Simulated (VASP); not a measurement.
Runs of VASP 6.6.1 on YSb. The structure is cubic, space group Fm-3m (No. 225). Conventional cell: a = 6.190 Å, b = 6.190 Å, c = 6.190 Å, α = 90.00°, β = 90.00°, γ = 90.00°. Sb (site symmetry m-3m) has 6 Y at 3.10 Å as nearest neighbours. Y (site symmetry m-3m) is surrounded by 6 Sb at 3.10 Å. 

```tsv
task	level	cell	cutoff (eV)	smearing	gap on the mesh (eV)	pressure (GPa)	relaxed volume (Å³/atom)
relaxation of cell and atoms	PBE+D3	relaxed	600	fermi-dirac 0.05 eV	none	0.0	(b)
relaxation of cell and atoms	PBE+rVV10	relaxed	600	fermi-dirac 0.05 eV	none	0.0	29.46
relaxation of cell and atoms	PBE+D3(BJ)	relaxed	600	fermi-dirac 0.05 eV	none	0.0	28.74
relaxation of cell and atoms	PBEsol+D3	relaxed	600	fermi-dirac 0.05 eV	none	0.0	28.20
relaxation of cell and atoms	PBE+D4	relaxed	600	fermi-dirac 0.05 eV	none	0.1	28.81
single point	PBE	as given	520	gaussian 0.028 eV	none	(a)	-
relaxation of cell and atoms	PBE+TS	relaxed	600	fermi-dirac 0.05 eV	none	0.0	(c)
relaxation of cell and atoms	PBEsol+D3(BJ)	relaxed	600	fermi-dirac 0.05 eV	none	0.0	27.53
```

Alike in all rows: potentials or basis VASP PAW PBE potentials, release 64 (Sb, Y_sv); no spin polarisation; k mesh 8 × 8 × 8.

Task: Fill in the values left out.

Result: (a) 0.5; (b) 29.30; (c) 29.05.

Caveats: pairwise dispersion overbinds metals, which lowers pressure and volume (some runs); the PAW data sets were made with another functional, which shifts forces and pressure a little (some runs); atom-pairwise D2, TS and ULG terms overbind metals (some runs).

A k mesh can miss the band edges, and the runs leave out spin-orbit coupling on Sb, Y.

A gap of «none» marks a metal or a gap under the smearing width.

Run times: 8 timed runs behind this (inputs of 2 atoms) took 25 s to 8.1 min of wall time each (median 1.9 min), on one MPI rank of Intel Xeon Platinum 8259CL (Skylake/Cascade Lake). For example: PBE single point, 25 s; PBE+D3 cell relaxation, 66 s; PBE+D3(BJ) cell relaxation, 67 s; PBEsol+D3(BJ) cell relaxation, 80 s; PBEsol+D3 cell relaxation, 2.4 min; PBE+D4 cell relaxation, 2.5 min. The times give a sense of scale, and aren't a controlled comparison. The hosts were shared with other jobs, which can slow a run.
